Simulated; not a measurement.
Crystal: BiTeBr.

```xyz
3
Lattice="4.3096 0.0000 0.0000 -2.1548 3.7322 0.0000 0.0000 0.0000 6.8078" Properties=species:S:1:pos:R:3 pbc="T T T"
Bi    0.0000    0.0000    0.0419
Te    0.0000    2.4882    1.7764
Br    2.1548    1.2441    4.9896
```

The cell is a database's computed one.

Base run:

| Property | Result |
| --- | --- |
| Program | unnamed code |
| Functional | r2SCAN |
| Potentials or basis | all-electron LAPW, scalar-relativistic |
| Cutoff | 194 eV |
| Density cutoff | 774 eV |
| Basis error allowed | 0.002 eV/atom |
| k mesh | 7 × 7 × 4 |
| Occupations | fermi-dirac, width 0.05 eV |
| Spin | no spin polarisation |

Its results: band gap on the k mesh 1.57 eV, direct; pressure 0.1 GPa; largest force 0.046 eV/Å.

Q: After a change of settings the same cell gave: band gap on the k mesh 1.15 eV, direct; pressure -2.2 GPa; largest force 0.178 eV/Å. Which change was it?
A. functional from r2SCAN to LDA
B. functional from r2SCAN to PBEsol; potentials or basis from all-electron LAPW, scalar-relativistic to all-electron PAW datasets made for the crystal
C. functional from r2SCAN to PBEsol; basis error allowed from 0.002 eV/atom to 0.001 eV/atom
D. functional from r2SCAN to PBEsol; potentials or basis from all-electron LAPW, scalar-relativistic to all-electron LAPW, inner shells corrected to Dirac's equation

A: A.

r2SCAN gives the wider gap, since meta-GGAs in the generalised Kohn-Sham scheme recover part of the derivative discontinuity.

Caveats: spin-orbit coupling is left out, which as a rule narrows the gap of such compounds by several tenths of an eV.

Not every run made on this cell is shown here.

Wall times with 3 atoms in the input: LDA band structure, 27 s; PBEsol single point, 32 s; r2SCAN band structure, 32 s; PBEsol band structure (5 runs), 10 to 43 s each. They ran on 2 threads of various Arm Neoverse and Intel Xeon processors. Launch command: `dft run input.yaml --threads 2 --pin off --max-ram 8192MiB --backend cpu --events-out ev --progress --plain --runs-dir out`. This isn't a like-for-like benchmark. The hosts were shared, so the times are rough. The program was a development build.
